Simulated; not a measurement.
## ZrSe2: the effect of functional

The system is ZrSe2.

```xyz
3
Lattice="3.7980 0.0000 0.0000 -1.8990 3.2892 0.0000 0.0000 0.0000 6.1920" Properties=species:S:1:pos:R:3 pbc="T T T"
Zr    0.0000    0.0000    0.0000
Se    1.8990    1.0964    4.6440
Se    0.0000    2.1928    1.5480
```

Alike in all runs:

```yaml
Program: an electronic-structure code
Task: band structure
Potentials_or_basis: all-electron LAPW, scalar-relativistic
Basis_error_allowed: 0.002 eV/atom
k_mesh: 8 × 8 × 5
Occupations: fermi-dirac, width 0.05 eV
Spin: no spin polarisation
```

```csv
functional,cutoff,gap on the mesh (eV),pressure (GPa),largest force (eV/Å)
PBE,216 eV (chosen from the basis error),0.41,1.9,0.28
LDA,215 eV (chosen from the basis error),0.33,-3.1,0.08
PBEsol,216 eV (chosen from the basis error),?,?,?
r2SCAN,216 eV (chosen from the basis error),0.71,1.4,0.15
```

Problem. What does the run with functional PBEsol give?

Solution. gap on the mesh 0.36 eV; pressure -1.2 GPa; largest force 0.08 eV/Å.

Caveats: this functional lacks dispersion, which binds the layers, so the pressure and a relaxed spacing across them are unreliable (some runs).

A k mesh can miss the band edges.

Wall times with 3 atoms in the input: LDA band structure, 5.8 s; PBEsol band structure, 6 s; PBE band structure, 6.2 s; r2SCAN band structure, 7.1 s. They ran on 2 threads of AMD EPYC 9R45 (Zen 5). This isn't a like-for-like benchmark. The hosts were shared with other jobs. The program was a development build.
